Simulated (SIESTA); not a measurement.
# Equation of state of NaMgF3 under PBEsol

```cif
data_structure
_symmetry_space_group_name_H-M 'Pm-3m'
_symmetry_Int_Tables_number 221
_cell_length_a 3.9508
_cell_length_b 3.9508
_cell_length_c 3.9508
_cell_angle_alpha 90.000
_cell_angle_beta 90.000
_cell_angle_gamma 90.000
_cell_volume 61.67
loop_
_atom_site_label
_atom_site_type_symbol
_atom_site_symmetry_multiplicity
_atom_site_Wyckoff_symbol
_atom_site_fract_x
_atom_site_fract_y
_atom_site_fract_z
_atom_site_occupancy
Mg1 Mg 1 b 0.50000 0.50000 0.50000 1
Na1 Na 1 a 0.00000 0.00000 0.00000 1
F1 F 3 c 0.00000 0.50000 0.50000 1
```

The cell comes from a database or a generator and needn't be the stable form of this composition.

The cell was scaled at fixed shape and fractions and run with SIESTA, files PseudoDojo sr-pbesol-0.4.1-standard, DZP (energy shift 0.003 Ry; two zetas on semicore shells); PBEsol, k mesh 5 × 5 × 5 on the cell of 5 atoms, fermi-dirac occupations of 0.05 eV, no spin polarisation, no spin-orbit coupling. Energies are those that the program minimises, any entropy of the smearing included.

```csv
V (Å³/atom),energy over the lowest row (meV/atom)
11.5938,5.198
11.8405,1.308
12.0872,0.000
12.3338,1.195
12.5805,4.597
12.8272,?
13.0739,16.915
```

**Question.** Fit the third-order Birch-Murnaghan form, give V0, B0 and B′, and predict the energy left open.

**Answer.** With y = (V0/V)^(2/3), E = E0 + (9 V0 B0/16) [(y - 1)³ B′ + (y - 1)² (6 - 4y)]. Least squares through the rows shown give V0 = 12.0853 Å³/atom, E0 = 0.030 meV, B0 = 77.09 GPa (1 eV/Å³ = 160.218 GPa) and B′ = 4.39, with a largest miss of 0.040 meV. At V = 12.8272 the form with these constants gives 9.874 meV; the run gave 9.897 meV an atom.

Timing: the PBEsol equation of state behind this (5 atoms in its input) took 5.7 min on one thread of Arm Neoverse V2. The host was shared with other jobs.
